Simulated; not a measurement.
Set up this calculation, as the native input.

```yaml
Task: single point
Functional: PBE
Potentials_or_basis: built-in PAW
Cutoff: "420 eV (not typed: the program's choice for these potentials)"
k_mesh: 8 × 8 × 6
Occupations: fermi-dirac, width 0.05 eV
Spin: collinear spin, ferromagnetic start
Starting_moments: "[0.9, 6.0] μB"
Fixed_moment: 6.9 μB
```

The system is MnIr.

```xyz
2
Lattice="2.7259 0.0000 0.0000 0.0000 2.7259 0.0000 0.0000 0.0000 3.6430" Properties=species:S:1:pos:R:3 pbc="T T T"
Ir    0.0000    0.0000    0.0000
Mn    1.3629    1.3629    1.8215
```

The input as run:

input.yaml

```yaml
crystal:
  lattice:
    - [2.7258966415, 0.0, 0.0]
    - [0.0, 2.7258966415, 0.0]
    - [0.0, 0.0, 3.643]
  atoms:
    - { symbol: Ir, position: [0.0, 0.0, 0.0], spin: 0.9 }
    - { symbol: Mn, position: [0.5, 0.5, 0.5], spin: 6.0 }
hamiltonian:
  xc: pbe
  pseudopotentials: { kind: paw }
magnetization:
  spin_polarized: true
  initial_magnetization: 6.9
  spin_locking: { lock_magnetization: hard }
kpoints:
  mp_grid: { grid: [8, 8, 6] }
scf:
  occupations: { method: fermi_dirac, width: 0.05 }
  lower_state_search: "off"
output:
  forces: true
  stress: true
  eigenvalues: true
```

Potentials or basis: built-in PAW.

Run with:

```console
$ dft run input.yaml --threads 2 --pin off --max-ram 5632MiB --backend cpu --events-out ev --progress --plain --runs-dir out
```

Results of the run:

- Pressure: 59.3 GPa
- Net moment: 6.90 μB per cell
- Absolute moment: 6.90 μB per cell
- Site moments: Ir +1.87; Mn +4.32 μB

Caveat: the pressure on the cell as given is tens of GPa; the total moment is fixed, so each spin has its own Fermi level; the thresholds are loose for stress.

Run time: 3.1 s on 2 threads of Arm Neoverse V2, on a shared host, peak memory 0.33 GiB.
